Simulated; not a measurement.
SrBi3: what symmetry allows forces and stress to be

```
Sr Bi
1.0
     5.28002   -0.20209   -0.14985
    -0.20209    5.18883   -0.20209
    -0.14985   -0.20209    5.28002
Sr Bi
1 3
Direct
  0.99549 0.00110 0.99549
  0.49112 0.51208 0.99866
  0.51473 0.97474 0.51473
  0.99866 0.51208 0.49112
```

The calculation used DFT PBE, scalar-relativistic, plane waves, PAW.

Plane waves to 420 eV, a k mesh through Γ of 8×8×8 on the computed 4-atom cell and Gaussian smearing (0.10 eV); no spin polarisation.

This distorted cell has space group Cm, with 2 operations.

Q: Without a calculation: in which directions can each atom feel a force?

A: A force must be left unchanged by every operation that keeps its atom in place, so it lies in the space that those operations leave fixed. Atoms that the group maps onto each other feel forces of one size.
```json
{"atom": "Sr1", "site symmetry": "m", "operations at the site": "2", "equivalent to atom": "1", "allowed force (Cartesian)": "in the plane normal to (0.71, 0.00, -0.71)"}
{"atom": "Bi2", "site symmetry": "1", "operations at the site": "1", "equivalent to atom": "2", "allowed force (Cartesian)": "any direction"}
{"atom": "Bi3", "site symmetry": "m", "operations at the site": "2", "equivalent to atom": "3", "allowed force (Cartesian)": "in the plane normal to (0.71, 0.00, -0.71)"}
{"atom": "Bi4", "site symmetry": "1", "operations at the site": "1", "equivalent to atom": "2", "allowed force (Cartesian)": "any direction"}
```

That leaves 7 independent force components of 12, tied by 2 conditions that the forces sum to zero, so 5 remain. A relaxation in this cell that keeps the symmetry moves the atoms in these directions alone.

Q: And the stress tensor?

A: It must be invariant under the point group, which leaves 4 independent components: xx = zz, yz = xy.

Q: Do the computed values obey this?

A: Yes. Forces (eV/Å):
```
Sr1  0.151  0.079  0.151
Bi2  0.027 -0.087 -0.013
Bi3 -0.165  0.096 -0.165
Bi4 -0.013 -0.087  0.027
```

Stress (GPa, compression positive, xx yy zz yz xz xy): -2.55 -2.65 -2.55 0.76 0.54 0.76. The program imposes the same operations on density, forces and stress, so this confirms the analysis and is no independent test of the calculation.

Spin–orbit coupling is left out, which can shift energies with elements as heavy as these.

The PBE single point behind this (4 atoms in its input) took 98 s on one thread (processor not recorded). The program was a development build.
